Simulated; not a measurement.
# NiB2Mo2: the cost of one run

Method: DFT PBE, PAW, plane waves, scalar-relativistic.

## Step 1: Starting point

It takes space group Immm (No. 71, orthorhombic). The conventional cell has a = 3.180 Å, b = 4.550 Å, c = 7.070 Å, α = 90.00°, β = 90.00°, γ = 90.00°. Around Ni (site symmetry mmm) lie 4 B at 2.10 Å. Mo (site symmetry mm2) has 6 B at 2.31 to 2.52 Å and 4 Ni at 2.65 to 2.68 Å as nearest neighbours. B (site symmetry m2m) has 1 B at 1.82 Å and 2 Ni at 2.10 Å and 6 Mo at 2.31 to 2.52 Å as nearest neighbours.

Coordinates:

```
Ni Mo B
1.0
    -1.59000    2.27500    3.53500
     1.59000   -2.27500    3.53500
     1.59000    2.27500   -3.53500
Ni Mo B
1 2 2
Cartesian
  0.0000 0.0000 0.0000
  1.5900 0.0000 2.1210
  0.0000 2.2750 1.4140
  0.0000 0.9100 3.5350
  1.5900 1.3650 0.0000
```

In tables a label like B5 counts atoms in the order of input.yaml; a structure file may count by element.

First come: parallel moments, plain SCF; opposed moments +--, plain SCF; no spin polarisation; spin on, no moments given (the program may seed its own), plain SCF; opposed moments +-+, plain SCF. What is tried next depends on their ends.

“Plain SCF” means no search for lower states. 

The total moment includes the space between the atomic spheres.

## Step 2: Parallel moments, plain SCF

File input.yaml:

```yaml
crystal:
  lattice:
    - [-1.59, 2.275, 3.535]
    - [1.59, -2.275, 3.535]
    - [1.59, 2.275, -3.535]
  atoms:
    - { symbol: Ni, position: [0.0, 0.0, 0.0], spin: 2.0 }
    - { symbol: Mo, position: [0.3, 0.8, 0.5], spin: 2.0 }
    - { symbol: Mo, position: [0.7, 0.2, 0.5], spin: 2.0 }
    - { symbol: B, position: [0.7, 0.5, 0.2] }
    - { symbol: B, position: [0.3, 0.5, 0.8] }
magnetization:
  spin_polarized: true
hamiltonian:
  xc: pbe
  pseudopotentials: { kind: paw }
basis:
  ecutwfc: 420
kpoints:
  mp_grid: { grid: [5, 7, 8] }
scf:
  occupations: { method: gaussian, width: 0.1 }
  lower_state_search: "off"
output:
  forces: true
  stress: true
```

What time and memory should one allow on 2 threads of an Arm CPU, shared host?

About 25 s, with a peak of 0.61 GiB.
